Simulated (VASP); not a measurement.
# Al2O3 (R-3) in VASP: notebook

The runs below take Al2O3 through band structure, with r2SCAN, SCAN, TPSS.

Program: VASP 6.6.1. These are calculated values, not measurements. Logs are shortened: lines on timing, memory, paths and dates and some standing lists are left out, and cuts for length are marked.

### 1 Starting point

The structure is trigonal, space group R-3 (No. 148). Conventional cell: a = 4.798 Å, b = 4.798 Å, c = 13.388 Å, α = 90.00°, β = 90.00°, γ = 120.00°. Around Al (site symmetry 3) lie 6 O at 1.83 to 2.00 Å. Al (site symmetry -3) is surrounded by 6 O at 1.92 Å. Al (site symmetry -3) has 6 O at 1.91 Å as nearest neighbours. O (site symmetry 1) has 4 Al at 1.83 to 2.00 Å as nearest neighbours.

Measurements of this composition are mostly on another form, of space group No. 167.

### 2 Band structure, r2SCAN

File INCAR:

```
  PREC = Accurate
  ENCUT = 520
  EDIFF = 1E-6
  ISMEAR = -1
  SIGMA = 0.05
  LREAL = False
  LASPH = True
  NELM = 100
  ALGO = Normal
  ISIF = 2
  LWAVE = False
  LCHARG = False
  METAGGA = R2SCAN
  LMIXTAU = True
```

File KPOINTS:

```
regular mesh
0
Gamma
  5 5 5
```

File POSCAR:

```
Al2O3
1.0
    2.3988000139      1.3849478338      4.4627087000
   -2.3988000139      1.3849478338      4.4627087000
    0.0000000000     -2.7698956675      4.4627087000
Al O
4 6
Direct
    0.6931981500      0.6931981500      0.6931981500
    0.3068018500      0.3068018500      0.3068018500
    0.5000000000      0.5000000000      0.5000000000
    0.0000000000      0.0000000000      0.0000000000
    0.1079725200      0.3960377100      0.7203614700
    0.2796385300      0.8920274800      0.6039622900
    0.6039622900      0.2796385300      0.8920274800
    0.3960377100      0.7203614700      0.1079725200
    0.7203614700      0.1079725200      0.3960377100
    0.8920274800      0.6039622900      0.2796385300
```

File KPOINTS_OPT:

```
path GLB1,BZGX,QFP1Z,LP
10
line-mode
reciprocal
 0.0000000000  0.0000000000  0.0000000000  G
 0.5000000000  0.0000000000  0.0000000000  L

 0.5000000000  0.0000000000  0.0000000000  L
 0.5000000000  0.2308730922 -0.2308730922  B1

 0.7691269078  0.5000000000  0.2308730922  B
 0.5000000000  0.5000000000  0.5000000000  Z

 0.5000000000  0.5000000000  0.5000000000  Z
 0.0000000000  0.0000000000  0.0000000000  G

 0.0000000000  0.0000000000  0.0000000000  G
 0.3654365461  0.0000000000 -0.3654365461  X

 0.6345634539  0.3654365461  0.0000000000  Q
 0.5000000000  0.5000000000  0.0000000000  F

 0.5000000000  0.5000000000  0.0000000000  F
 0.6345634539  0.6345634539  0.2308730922  P1

 0.6345634539  0.6345634539  0.2308730922  P1
 0.5000000000  0.5000000000  0.5000000000  Z

 0.5000000000  0.0000000000  0.0000000000  L
 0.7691269078  0.3654365461  0.3654365461  P
```

Potentials or basis: VASP PAW PBE potentials, release 64 (Al, O).

Started as:

```sh
$ cat potpaw_PBE.64/Al/POTCAR potpaw_PBE.64/O/POTCAR > POTCAR
$ mpirun -np 1 vasp_std > vasp.out
```

OUTCAR:

```text
PREC = Accurate
   ENCUT = 520
   EDIFF = 1E-6
   ISMEAR = -1
   LREAL = False
   LASPH = True
   NELM = 100
   ISIF = 2
   METAGGA = R2SCAN

 ion  position               nearest neighbor table
   1  0.693  0.693  0.693-   5 1.83   8 1.83   9 1.83  10 2.00   6 2.00   7 2.00   3 2.59   4 2.79
                             4 2.79   4 2.79   2 2.86   2 2.86   2 2.86   3 3.35   3 3.35   3 3.35
   2  0.307  0.307  0.307-  10 1.83   7 1.83   6 1.83   5 2.00   9 2.00   8 2.00   3 2.59   4 2.79
                             4 2.79   4 2.79   1 2.86   1 2.86   1 2.86   3 3.35   3 3.35   3 3.35
   3  0.500  0.500  0.500-   7 1.92   8 1.92   6 1.92   9 1.92   5 1.92  10 1.92   1 2.59   2 2.59
                             2 3.35   1 3.35   2 3.35   2 3.35   1 3.35   1 3.35
   4  0.000  0.000  0.000-   7 1.91   8 1.91   6 1.91   9 1.91   5 1.91  10 1.91   1 2.79   1 2.79
                             2 2.79   2 2.79   1 2.79   2 2.79
   5  0.108  0.396  0.720-   1 1.83   4 1.91   3 1.92   2 2.00
   6  0.280  0.892  0.604-   2 1.83   4 1.91   3 1.92   1 2.00
   7  0.604  0.280  0.892-   2 1.83   4 1.91   3 1.92   1 2.00
   8  0.396  0.720  0.108-   1 1.83   4 1.91   3 1.92   2 2.00
   9  0.720  0.108  0.396-   1 1.83   4 1.91   3 1.92   2 2.00
  10  0.892  0.604  0.280-   2 1.83   4 1.91   3 1.92   1 2.00

  LATTYP: Found a trigonal (rhomboedric) cell.
 ALAT       =     5.2524366679
 COS(alpha) =     0.5828459811

  Lattice vectors:

 A1 = (   2.3988000139,   1.3849478338,   4.4627087000)
 A2 = (  -2.3988000139,   1.3849478338,   4.4627087000)
 A3 = (   0.0000000000,  -2.7698956675,   4.4627087000)

Analysis of symmetry for initial positions (statically):
=====================================================================
 Subroutine PRICEL returns:
 Original cell was already a primitive cell.

 Routine SETGRP: Setting up the symmetry group for a
 trigonal (rhombohedral) supercell.

 Subroutine GETGRP returns: Found  6 space group operations
 (whereof  6 operations were pure point group operations)
 out of a pool of 12 trial point group operations.

The static configuration has the point symmetry S_6 .

Analysis of symmetry for dynamics (positions and initial velocities):
=====================================================================
 Subroutine PRICEL returns:
 Original cell was already a primitive cell.

 Routine SETGRP: Setting up the symmetry group for a
 trigonal (rhombohedral) supercell.

 Subroutine GETGRP returns: Found  6 space group operations
 (whereof  6 operations were pure point group operations)
 out of a pool of 12 trial point group operations.

The dynamic configuration has the point symmetry S_6 .

 Subroutine INISYM returns: Found  6 space group operations
 (whereof  6 operations are pure point group operations),
 and found     1 'primitive' translations

----------------------------------------------------------------------------------------

                                     Primitive cell

  volume of cell :      88.9564

  direct lattice vectors                    reciprocal lattice vectors
     2.398800014  1.384947834  4.462708700     0.208437551  0.120341476  0.074693052
    -2.398800014  1.384947834  4.462708700    -0.208437551  0.120341476  0.074693052
     0.000000000 -2.769895668  4.462708700     0.000000000 -0.240682952  0.074693052

  length of vectors
     5.252436668  5.252436668  5.252436668     0.252006618  0.252006618  0.252006618

  position of ions in fractional coordinates (direct lattice)
     0.693198150  0.693198150  0.693198150
     0.306801850  0.306801850  0.306801850
     0.500000000  0.500000000  0.500000000
     0.000000000  0.000000000  0.000000000
     0.107972520  0.396037710  0.720361470
     0.279638530  0.892027480  0.603962290
     0.603962290  0.279638530  0.892027480
     0.396037710  0.720361470  0.107972520
     0.720361470  0.107972520  0.396037710
     0.892027480  0.603962290  0.279638530

  ion indices of the primitive-cell ions
   primitive index   ion index
                 1           1
                 2           2
                 3           3
                 4           4
                 5           5
                 6           6
                 7           7
                 8           8
                 9           9
                10          10

----------------------------------------------------------------------------------------

 KPOINTS: regular mesh

Automatic generation of k-mesh.
 Grid dimensions read from file:
 generate k-points for:    5    5    5

 Generating k-lattice:

  Cartesian coordinates                     Fractional coordinates (reciprocal lattice)
     0.041687510  0.024068295  0.014938610     0.200000000  0.000000000  0.000000000
    -0.041687510  0.024068295  0.014938610     0.000000000  0.200000000  0.000000000
     0.000000000 -0.048136590  0.014938610     0.000000000  0.000000000  0.200000000

  Length of vectors
     0.050401324  0.050401324  0.050401324

  Shift w.r.t. Gamma in fractional coordinates (k-lattice)
     0.000000000  0.000000000  0.000000000

 Subroutine IBZKPT returns following result:
 ===========================================

 Found     23 irreducible k-points:

 Following reciprocal coordinates:
            Coordinates               Weight
  0.000000  0.000000  0.000000      1.000000
  0.200000  0.000000  0.000000      6.000000
  0.400000  0.000000  0.000000      6.000000
  0.200000  0.200000  0.000000      6.000000
  0.400000  0.200000  0.000000      6.000000
 -0.400000 -0.000000 -0.200000      6.000000
[... 15 lines left out ...]
  0.400000  0.400000  0.400000      2.000000
 -0.400000  0.400000  0.400000      6.000000
   k-points           NKPTS =     23   k-points in BZ     NKDIM =     23   number of bands    NBANDS=     30
   number of dos      NEDOS =    301   number of ions     NIONS =     10
   total plane-waves  NPLWV =  64000
   dimension x,y,z NGX =    40 NGY =   40 NGZ =   40
   dimension x,y,z NGXF=    80 NGYF=   80 NGZF=   80
   ions per type =               4   6
   NGX,Y,Z   is equivalent  to a cutoff of  12.66, 12.66, 12.66 a.u.
   NGXF,Y,Z  is equivalent  to a cutoff of  25.32, 25.32, 25.32 a.u.
 SYSTEM =  unknown system
   PREC   = accura    normal or accurate (medium, high low for compatibility)
   ISTART =      0    job   : 0-new  1-cont  2-samecut
   ICHARG =      2    charge: 1-file 2-atom 10-const
   ISPIN  =      1    spin polarized calculation?
   LNONCOLLINEAR =      F non collinear calculations
   LSORBIT =      F    spin-orbit coupling
   LASPH  =      T    aspherical Exc in radial PAW
   ENCUT  =  520.0 eV  38.22 Ry    6.18 a.u.   9.77  9.77  9.77*2*pi/ulx,y,z
   NELM   =    100;   NELMIN=  2; NELMDL= -5     # of ELM steps
   EDIFF  = 0.1E-05   stopping-criterion for ELM
   LREAL  =      F    real-space projection
   EDIFFG = 0.1E-04   stopping-criterion for IOM
   NSW    =      0    number of steps for IOM
   IBRION =     -1    ionic relax: 0-MD 1-quasi-New 2-CG
   NFREE  =      0    steps in history (QN), initial steepest desc. (CG)
   ISIF   =      2    stress and relaxation
   ISYM   =      2    0-nonsym 1-usesym 2-fastsym
   POTIM  = 0.5000    time-step for ionic-motion
   TEBEG  =    0.0;   TEEND  =   0.0 temperature during run
   PSTRESS=    0.0 pullay stress
   NELECT =      48.0000    total number of electrons
   NUPDOWN=      -1.0000    fix difference up-down
   EMIN   =  10.00;   EMAX   =-10.00  energy-range for DOS
   EFERMI =   0.00;   METHOD = LEGACY
   ISMEAR =    -1;   SIGMA  =   0.05  broadening in eV -4-tet -1-fermi 0-gaus
   EFERMI_NEDOS =   21; number of points for ismear=-14 and -15
   IALGO  =     38    algorithm
   IMIX   =      4    mixing-type and parameters
     AMIX     =   0.40;   BMIX     =  1.00
     AMIX_MAG =   1.60;   BMIX_MAG =  1.00
  volume/ion in A,a.u.               =       8.90        60.03
  Fermi-wavevector in a.u.,A,eV,Ry     =   1.332793  2.518614 24.168548  1.776338
  Thomas-Fermi vector in A             =   2.461701
   LORBIT       =      0    0 simple, 1 ext, 2 COOP (PROOUT), +10 PAW based schemes
   METAGGA = R2SCAN    functional components
   LHFCALC =     F    Hartree Fock is set to
   AEXX    =    0.0000 exact exchange contribution
   IVDW    =     0    specifies the selected vdW correction
   LEPSILON=     F    determine dielectric tensor
   LRPA    =     F    only Hartree local field effects (RPA)
 non-spin polarized calculation
  energy-cutoff  :      520.00
  volume of cell :       88.96
 maximum number of plane-waves:      2416
   NGX = 19   NGY = 19   NGZ = 19

 number of electron      47.9999997 magnetization

 Free energy of the ion-electron system (eV)
  ---------------------------------------------------
  ext. energy  EPLUGINS =         0.00000000
  ---------------------------------------------------
  free energy    TOTEN  =       -95.46484743 eV

  energy without entropy =      -95.46484743  energy(sigma->0) =      -95.46484743

 E-fermi :   6.2118     XC(G=0): -11.8810

 val. band max:        5.0219355867   @ k =   0.2000   0.2000   0.2000
 cond. band min:      11.9748340316   @ k =   0.0000   0.0000   0.0000
 fundamental gap:      6.9528984449
 Fermi energy:         6.2118123167

 k-point     1 :       0.0000    0.0000    0.0000
  band No.  band energies     occupation
      1     -15.1555      2.00000
      2     -12.8023      2.00000
      3     -12.4715      2.00000
      4     -12.4715      2.00000
      5     -12.4612      2.00000
      6     -12.4612      2.00000
[... 22 lines left out ...]
     29      17.8135      0.00000
     30      17.8135      0.00000

 k-point     2 :       0.2000    0.0000    0.0000
  band No.  band energies     occupation
      1     -14.9603      2.00000
      2     -12.9480      2.00000
      3     -12.6856      2.00000
      4     -12.6664      2.00000
      5     -12.3719      2.00000
      6     -12.3169      2.00000
[... 22 lines left out ...]
     29      17.4229      0.00000
     30      17.8537      0.00000

 k-point     3 :       0.4000    0.0000    0.0000
  band No.  band energies     occupation
      1     -14.4367      2.00000
      2     -13.6009      2.00000
      3     -12.8084      2.00000
      4     -12.6349      2.00000
      5     -12.3656      2.00000
      6     -12.3054      2.00000
[... 22 lines left out ...]
     29      17.4019      0.00000
     30      17.7751      0.00000

 k-point     4 :       0.2000    0.2000    0.0000
  band No.  band energies     occupation
      1     -14.9226      2.00000
      2     -12.9353      2.00000
      3     -12.7390      2.00000
      4     -12.6812      2.00000
      5     -12.4059      2.00000
      6     -12.2983      2.00000
[... 583 lines left out ...]
     29      16.4968      0.00000
     30      17.6463      0.00000

 k-point    22 :       0.4000    0.4000    0.4000
  band No.  band energies     occupation
      1     -14.8098      2.00000
      2     -13.3511      2.00000
      3     -12.5482      2.00000
      4     -12.5482      2.00000
      5     -12.3985      2.00000
      6     -12.3985      2.00000
[... 22 lines left out ...]
     29      18.4583      0.00000
     30      18.4583      0.00000

 k-point    23 :      -0.4000    0.4000    0.4000
  band No.  band energies     occupation
      1     -14.5917      2.00000
      2     -13.3727      2.00000
      3     -12.8550      2.00000
      4     -12.7362      2.00000
      5     -12.3332      2.00000
      6     -12.2671      2.00000
[... 22 lines left out ...]
     29      17.5889      0.00000
     30      18.0135      0.00000

------------------------ aborting loop because EDIFF is reached ----------------------------------------

  FORCE on cell =-STRESS in cart. coord.  units (eV):
  Direction    XX          YY          ZZ          XY          YZ          ZX
  --------------------------------------------------------------------------------------
  -------------------------------------------------------------------------------------
  Total        0.2128968      0.2128968      0.1679510     -0.0000000      0.0000000      0.0000000
  in kB        3.8344453      3.8344453      3.0249339     -0.0000003      0.0000000      0.0000000
  external PRESSURE =       3.5646082 kB  Pullay stress =       0.0000000 kB

 VOLUME and BASIS-vectors are now :
 -----------------------------------------------------------------------------
  energy-cutoff  :      520.00
  volume of cell :       88.96
      direct lattice vectors                 reciprocal lattice vectors
     2.398800014  1.384947834  4.462708700     0.208437551  0.120341476  0.074693052
    -2.398800014  1.384947834  4.462708700    -0.208437551  0.120341476  0.074693052
     0.000000000 -2.769895668  4.462708700     0.000000000 -0.240682952  0.074693052

 POSITION                                       TOTAL-FORCE (eV/Angst)
 -----------------------------------------------------------------------------------
      0.00000      0.00000      9.28062        -0.000000      0.000000      0.008673
      0.00000      0.00000      4.10750        -0.000000     -0.000000     -0.008673
      0.00000      0.00000      6.69406        -0.000000      0.000000      0.000000
      0.00000      0.00000      0.00000        -0.000000     -0.000000      0.000000
     -0.69101     -1.29730      5.46401        -0.006673     -0.008629      0.018744
     -1.46900     -0.05022      7.92411        -0.010809      0.001464     -0.018744
      0.77799     -1.24708      7.92411         0.004136     -0.010093     -0.018744
     -0.77799      1.24708      5.46401        -0.004136      0.010093      0.018744
      1.46900      0.05022      5.46401         0.010809     -0.001464      0.018744
      0.69101      1.29730      7.92411         0.006673      0.008629     -0.018744
 -----------------------------------------------------------------------------------
    total drift:                               -0.000000      0.000000     -0.000000

  FREE ENERGIE OF THE ION-ELECTRON SYSTEM (eV)
  ---------------------------------------------------
  free  energy   TOTEN  =       -95.4648474326 eV

  energy  without entropy=      -95.4648474326  energy(sigma->0) =      -95.46484743
```

It took 14 min on 1 thread of Intel Xeon Platinum 8375C at 2.90GHz (Ice Lake), shared host; peak memory 0.27 GiB.

Results:

* Free energy: -95.4648 eV
* Pressure: 0.4 GPa
* Largest force: 0.022 eV/Å
* Band gap on the k mesh: 6.95 eV, indirect (least direct gap 6.97 eV)
* Band gap along the path: 6.94 eV, indirect (least direct gap 6.97 eV)

Forces on the atoms (eV/Å):
```
Al   0.000  0.000  0.009
Al   0.000  0.000 -0.009
Al   0.000  0.000  0.000
Al   0.000  0.000  0.000
O   -0.007 -0.009  0.019
O   -0.011  0.001 -0.019
O    0.004 -0.010 -0.019
O   -0.004  0.010  0.019
O    0.011 -0.001  0.019
O    0.007  0.009 -0.019
```

Levels at the corners of the path, in eV from the valence-band top:
| point | band 22 | band 23 | band 24 | band 25 | band 26 | band 27 |
| --- | --- | --- | --- | --- | --- | --- |
| Γ | -0.04 | -0.02 | -0.02 | 6.94 | 9.97 | 11.99 |
| L | -0.90 | -0.24 | -0.24 | 10.04 | 10.16 | 10.52 |
| L | -0.90 | -0.24 | -0.24 | 10.04 | 10.16 | 10.52 |
| B1 | -0.80 | -0.53 | -0.31 | 10.14 | 10.38 | 10.86 |
| B | -0.80 | -0.53 | -0.31 | 10.14 | 10.38 | 10.86 |
| Z | -0.85 | -0.07 | -0.07 | 9.24 | 9.26 | 11.71 |
| Z | -0.85 | -0.07 | -0.07 | 9.24 | 9.26 | 11.71 |
| Γ | -0.04 | -0.02 | -0.02 | 6.94 | 9.97 | 11.99 |
| Γ | -0.04 | -0.02 | -0.02 | 6.94 | 9.97 | 11.99 |
| X | -0.73 | -0.46 | -0.33 | 9.88 | 10.40 | 10.75 |
| Q | -0.73 | -0.46 | -0.33 | 9.88 | 10.40 | 10.75 |
| F | -0.77 | -0.45 | -0.41 | 10.24 | 10.30 | 11.03 |
| F | -0.77 | -0.45 | -0.41 | 10.24 | 10.30 | 11.03 |
| P1 | -0.76 | -0.62 | -0.34 | 10.40 | 10.43 | 10.91 |
| P1 | -0.76 | -0.62 | -0.34 | 10.40 | 10.43 | 10.91 |
| Z | -0.85 | -0.07 | -0.07 | 9.24 | 9.26 | 11.71 |
| L | -0.90 | -0.24 | -0.24 | 10.04 | 10.16 | 10.52 |
| P | -0.76 | -0.62 | -0.34 | 10.40 | 10.43 | 10.91 |

Caveat: the PAW data sets were made with another functional, which shifts forces and pressure a little.

[end of part 1 of 2]
